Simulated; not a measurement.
The calculation used DFT PBE, scalar-relativistic, plane waves, PAW. All cells share a 420 eV cutoff and Γ-centred k meshes spaced about 0.3 Å⁻¹ or finer (0.25 for metals, 2π included). Collinear spin where magnetic atoms keep a moment. Cell and atoms relax within the symmetry of the start, first on a coarse mesh.

One candidate of a structure search for VF₃ was a random cell (Immm), with a guessed size and parallel starting moments:

```xyz
4
Lattice="-1.8424 2.0184 3.5228 1.8424 -2.0184 3.5228 1.8424 2.0184 -3.5228" Properties=species:S:1:pos:R:3 pbc="T T T"
V     0.0000    0.0000    3.5228
F     0.0000    2.0184    2.1141
F     1.8424    0.0000    1.4087
F     0.0000    2.0184    0.0000
```

**Question.** What does it relax into?

**Answer.** It goes from Immm at 13.1 Å³/atom to Immm at 14.2 Å³/atom, with ferromagnetic moments up to 1.5 μB. Conventional cell: a = 3.081 Å, b = 3.838 Å, c = 9.603 Å. Around V lie 6 F at 1.92–1.97 Å; F on a site of symmetry mm2 is surrounded by 2 V at 1.97 Å; around F on a site of symmetry mmm lie 2 V at 1.92 Å.

```
CELL_PARAMETERS angstrom
-1.54046 1.91889 4.80157
1.54046 -1.91889 4.80157
1.54046 1.91889 -4.80157
ATOMIC_POSITIONS crystal
V 0.50000 0.50000 0.00000
F 0.37149 0.87148 0.50000
F 0.62852 0.12851 0.50000
F 0.00000 0.50000 0.50000
```

**Question.** How far does this end lie above the lowest VF₃ cell of the search, and what is that cell?

**Answer.** It lies 63 meV/atom above the lowest cell, into which a cell as deposited in COD also relaxes. That cell is of the AlF3 type. Space group R-3c (No. 167), trigonal, a = 5.294 Å, c = 13.493 Å. V is surrounded by 6 F at 1.94 Å; F is surrounded by 2 V at 1.94 Å. Counting F atoms around V (those within 1.25 times the shortest such distance or 1.15 times the sum of covalent radii), the guess's end and the lowest cell both have V 6. The lowest cell has 13.6 Å³/atom and no gap on its mesh; the guess's end has none either.

No dispersion correction is applied, so the spacing and binding between layers, chains or molecules are poorly described (Immm), and this can change margins and order among such cells. No Hubbard U is applied to the open shell of V. The magnetic state reached may not be the lowest. In such compounds a missing gap is often an artefact of a semilocal functional without U, since the open shell pins the Fermi level. The guess's end is held by its symmetry and can be a saddle point. Forms with larger cells weren't tried and may lie lower. Some candidate types were left out of the draw beforehand, so a known form may be missing.

Run times: 5 of the runs behind this (PBE cell relaxation; inputs of 4 to 8 atoms) needed 20 to 73 s of wall time each (median 69 s), on one thread of AMD EPYC 9R45 (Zen 5). Launch command: `dft run input.yaml --threads 1 --pin off --max-ram 2560MiB --backend cpu --events-out ev --progress --plain --runs-dir out`. The hosts were shared with other jobs. The program was a development build.
